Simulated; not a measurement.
This input for ThGe was spoiled on purpose:

```yaml
crystal:
  lattice:
    - [0.0, 2.9878257564, 2.9878257564]
    - [2.9878257564, 0.0, 2.9878257564]
    - [2.9878257564, 2.9878257564, 0.0]
  atoms:
    - { symbol: Th, position: [0.5, 0.5, 0.5] }
    - { symbol: Ge, position: [0.0, 0.0, 0.0] }
basis:
  ecutwfc: 420
  ecutrho_ratio: 4
kpoints:
  mp_grid: { grid: [10, 10, 10] }
hamiltonian:
  xc: lda
scf:
  Occupations: { method: gaussian, width: 0.05 }
  max_iter: 100
output:
  forces: true
  stress: true
```

Launched as:
```sh
dft run input.yaml --threads 4 --pin off --max-ram 4096MiB --backend cpu --events-out ev --progress --plain --runs-dir out
```

Problem. What is wrong with it?

Solution. A misspelt key. Against the sound input: scf.occupations: "occupations" → "Occupations" (the cap on iterations is only a precaution).

What the program printed:

```
Error: YAML parse error: error: line 17 column 3: unknown field `Occupations`, expected one of max_iter, algorithm, n_extra_bands, self_checks, convergence, lower_state_search, omitted_lower_state_checks, lower_solution_reach, mixing, occupations, eigensolver, initial_density, exx
  --> <input>:17:3
   |
```

The input was refused before any iteration. Cost: 0.03 s on 4 threads of Arm Neoverse N1 (shared host), peak memory 0.025 GiB. The run before the change (LDA, 420 eV, 10×10×10 mesh) gave:

| run | P (GPa) | gap on the mesh (eV) | cell moment (μB) | largest force component (eV/Å) |
| --- | --- | --- | --- | --- |
| sound | 0.0 | metal | – | 0.000 |

The chain of runs began from a cell as deposited in COD, expanded in volume.
